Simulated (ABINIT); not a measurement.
CuAu3:

```xyz
4
Lattice="3.9800 0.0000 0.0000 0.0000 3.9800 0.0000 0.0000 0.0000 3.9800" Properties=species:S:1:pos:R:3 pbc="T T T"
Au    1.9900    1.9900    0.0000
Au    1.9900    0.0000    1.9900
Au    0.0000    1.9900    1.9900
Cu    0.0000    0.0000    0.0000
```

* Program: ABINIT 10.8.3 (patched build)
* Task: single point
* Functional: PBE
* Potentials or basis: JTH PAW PBE v2.0
* Cutoff: 707 eV
* k mesh: 7 × 7 × 7
* Occupations: fermi-dirac, width 0.05 eV
* Spin: no spin polarisation

On this cell: pressure 8.0 GPa; largest force zero by symmetry; band gap on the k mesh none (metal or under the smearing width).

The same run follows on a disturbed copy (atoms moved at random, drawn with an rms of 0.05 Å):

```xyz
4
Lattice="3.9800 0.0000 0.0000 0.0000 3.9800 0.0000 0.0000 0.0000 3.9800" Properties=species:S:1:pos:R:3 pbc="T T T"
Au    2.0776    1.9893   -0.0131
Au    1.9556   -0.0263    1.9586
Au    0.0194    1.9762    1.9259
Cu    0.0041    0.0183    0.0332
```

**Question.** What does the disturbed cell give?

**Answer.** The energy (extrapolated to zero smearing) moves by +13.0 meV/atom; pressure 8.7 GPa; largest force 0.693 eV/Å; band gap on the k mesh none (metal or under the smearing width).

Forces in eV/Å, atoms in the order of the input:
```
Au  -0.477 -0.099 -0.493
Au   0.275  0.217  0.315
Au   0.113 -0.020  0.524
Cu   0.089 -0.099 -0.346
```

Stress tensor (GPa, compression positive):
```
 8.70 -0.12  0.48
-0.12  8.69  0.14
 0.48  0.14  8.68
```

Of two timed runs behind this (PBE single point; inputs of 4 atoms), the shorter took 2.1 min of wall time and the longer 23 min, on one thread of Arm Neoverse V1. Launch command: `abinit run.abi > log 2>&1`. The hosts were shared with other jobs, which can slow a run.
